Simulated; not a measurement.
PtS:

```
CELL_PARAMETERS angstrom
3.49446 0.00000 0.00000
0.00000 3.49446 0.00000
0.00000 0.00000 6.11629
ATOMIC_POSITIONS crystal
Pt 0.00000 0.50000 0.00000
Pt 0.50000 0.00000 0.50000
S 0.00000 0.00000 0.25000
S 0.00000 0.00000 0.75000
```

The cell comes from a database or a generator and needn't be the stable form of this composition.

Base run:

| Property | Result |
| --- | --- |
| Program | unnamed code |
| Functional | PBE0 |
| Potentials or basis | built-in PAW |
| Cutoff | 420 eV |
| Density cutoff | 1680 eV |
| k mesh | 6 × 6 × 4 |
| Occupations | fermi-dirac, width 0.05 eV |
| Spin | no spin polarisation |

Its results: band gap on the k mesh 2.48 eV, direct.

Q: After a change of settings the same cell gave: band gap on the k mesh 0.78 eV, direct. Which change was it?
A. functional from PBE0 to HSE03; k mesh from 6 × 6 × 4 to 4 × 4 × 3
B. functional from PBE0 to PBEsol; spin from no spin polarisation to spin-orbit coupling, no magnetisation; potential files from those of the base run to others of the same set
C. functional from PBE0 to BLYP; k mesh from 6 × 6 × 4 to 8 × 8 × 5
D. functional from PBE0 to r2SCAN; cutoff from 420 eV to 500 eV; density cutoff from 1680 eV to 2000 eV; k mesh from 6 × 6 × 4 to 8 × 8 × 5

A: D.

Caveats: spin-orbit coupling is left out, which moves the levels of the heavy elements; the k mesh misses the band edges, so the gap on the mesh is wider than the one along the path (some runs).

Not every run made on this cell is shown here.

Time and hardware: 10 timed runs behind this (inputs of 4 atoms) took 8.7 s to 6.7 min of wall time each (median 62 s), on 1 to 2 threads of various AMD EPYC and Intel Xeon processors, plus one NVIDIA H100 GPU for 2 of the runs. For example: BLYP band structure, 9.3 s on one thread; HSE03 band structure, 6.7 min on 2 threads. The times give a sense of scale, and aren't a controlled comparison. The hosts were shared, and the program was a development build.
